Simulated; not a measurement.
**YbS: frozen-core PAW against all-electron methods**

```
CELL_PARAMETERS angstrom
0.00000 2.83190 2.83190
2.83190 0.00000 2.83190
2.83190 2.83190 0.00000
ATOMIC_POSITIONS crystal
Yb 0.50000 0.50000 0.50000
S 0.00000 0.00000 0.00000
```

Atom numbers follow the list: Yb1, S2.

Structure from Materials Project entry mp-1820 (possibly hypothetical), not relaxed further.

Semilocal functionals without a Hubbard term describe localised f shells poorly; where the shell is localised, the real material differs.

No spin–orbit coupling, which matters for the heavy atoms here.

All numbers are computed: DFT, r2SCAN, PAW with the program's default frozen-core files, scalar-relativistic; DFT, r2SCAN, all-electron LAPW, scalar-relativistic.

For PAW: a Γ-centred 9×9×9 k mesh, Fermi–Dirac smearing of 0.02 eV, cutoff 500 eV, no spin polarisation; the PAW files were made with PBE, and the program remakes their frozen cores for this functional. LAPW targets a basis error of 0.25 meV/atom. The runs share mesh, smearing and spin set-up. Plane-wave (PAW) pressures include the program's estimate of the Pulay term.

Stress and pressure are positive in compression.

Levels count from the Fermi level.

PAW results:

```
                      quantity     PAW
                pressure (GPa)   -3.34
highest filled level at X (eV)  -0.094
  lowest empty level at X (eV)   3.136
highest filled level at K (eV)  -0.174
  lowest empty level at K (eV)   1.224
```

Problem. What does all-electron LAPW give for the same quantities?

Solution. 
```
                      quantity    LAPW
                pressure (GPa)   -3.32
highest filled level at X (eV)  -0.094
  lowest empty level at X (eV)   3.138
highest filled level at K (eV)  -0.173
  lowest empty level at K (eV)   1.226
```

Timing: of two timed runs behind this (inputs of 2 atoms), the shorter took 12 s of wall time and the longer 19 s, on one thread (processor not recorded). Launch command: `dft run input.yaml --threads 1 --pin off --max-ram 3072MiB --backend cpu --events-out ev --progress --plain --runs-dir out`. The program was a development build.
